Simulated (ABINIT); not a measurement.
Te2Pd (Merenskyite):

```xyz
3
Lattice="4.0365 0.0000 0.0000 -2.0183 3.4957 0.0000 0.0000 0.0000 5.1262" Properties=species:S:1:pos:R:3 pbc="T T T"
Te    2.0183    1.1652    3.8446
Te    0.0000    2.3305    1.2815
Pd    0.0000    0.0000    0.0000
```

```yaml
Program: ABINIT 10.8.3 (patched build)
Task: relaxation of cell and atoms
Functional: PBE
Dispersion: D3
Potentials_or_basis: JTH PAW PBE v2.0
Cutoff: 599 eV
k_mesh: 6 × 6 × 4
Occupations: fermi-dirac, width 0.05 eV
Spin: no spin polarisation
```

At the start: pressure 5.0 GPa; volume 24.11 Å³/atom.

Q: Where does the relaxation end?

A: Over 11 steps the energy falls by 47.1 meV/atom and the volume is 24.19 Å³/atom (+0.3 %); space group P-3m1 (No. 164, to 0.05 Å).

Step by step:
| step | energy change (eV) | largest force (eV/Å) | pressure (GPa) | volume (Å³) |
| --- | --- | --- | --- | --- |
| 1 | 0.0000 | 1.1524 | 5.00 | 72.33 |
| 2 | -0.0525 | 0.8745 | 2.88 | 73.44 |
| 3 | -0.1017 | 0.3779 | -0.66 | 75.48 |
| 4 | -0.1070 | 0.2818 | -1.14 | 75.65 |
| 5 | -0.1184 | 0.1118 | -1.67 | 75.45 |
| 6 | -0.1312 | 0.0100 | -1.55 | 74.52 |
| 7 | -0.1392 | 0.0911 | -0.67 | 73.03 |
| 8 | -0.1404 | 0.0539 | -0.29 | 72.76 |
| 9 | -0.1409 | 0.0050 | 0.03 | 72.61 |
| 10 | -0.1409 | 0.0045 | 0.04 | 72.60 |
| 11 | -0.1413 | 0.0016 | 0.03 | 72.56 |

Final structure:
```
Te Pd
1.0
     4.08156    0.00000    0.00000
    -2.04078    3.53474    0.00000
     0.00000    0.00000    5.02939
Te Pd
2 1
Direct
  0.66667 0.33333 0.72576
  0.33333 0.66667 0.27424
  0.00000 0.00000 0.00000
```

Caveat: pairwise dispersion overbinds metals, which lowers pressure and volume.

Cost: the PBE+D3 cell relaxation behind this (3 atoms in its input) took 13 min of wall time on one thread of Arm Neoverse V1. Command: `abinit run.abi > log 2>&1`. The host was shared with other jobs.
